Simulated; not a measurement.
Crystal: AlCo.

```
Co Al
1.0
     2.81940    0.00000    0.00000
     0.00000    2.81940    0.00000
     0.00000    0.00000    2.81940
Co Al
1 1
Direct
  0.50000 0.50000 0.50000
  0.00000 0.00000 0.00000
```

The cell is a database's computed one.

Base run:

* Program: an electronic-structure code
* Functional: r2SCAN
* Potentials or basis: all-electron LAPW, scalar-relativistic
* Cutoff: 269 eV
* Density cutoff: 1075 eV
* Basis error allowed: 0.001 eV/atom
* k mesh: 9 × 9 × 9
* Occupations: fermi-dirac, width 0.05 eV
* Spin: collinear spin, ferromagnetic start
* Starting moments: [2.0, 0.0] μB

Its results: pressure 1.0 GPa; net moment 0.08 μB per cell; site moments Co +0.12; Al -0.01 μB.

The run is repeated on the same cell with these changes: functional from r2SCAN to PBEsol; hubbard terms from none to Co d U = 8 eV. What comes out?

Pressure 34.2 GPa; net moment 1.61 μB per cell; site moments Co +1.72; Al -0.06 μB.

Several settings changed at once, so the effect can't be laid on one alone.

Caveats: the magnetic state may not be the lowest (some runs); U is the effective U less J, on atomic orbitals that reach past the spheres (some runs); the pressure on the cell as given is tens of GPa (some runs); the U is typed as a test and isn't derived for this compound (some runs).

Not every run made on this cell is shown here.

Cost: of two timed runs behind this (inputs of 2 atoms), the shorter took 37 s of wall time and the longer 44 s, on 2 threads of Arm Neoverse V1. Among them: r2SCAN band structure, 37 s. Launch command: `dft run input.yaml --threads 2 --pin off --max-ram 6144MiB --backend cpu --events-out ev --progress --plain --runs-dir out`. The hosts were shared, and the program was a development build.
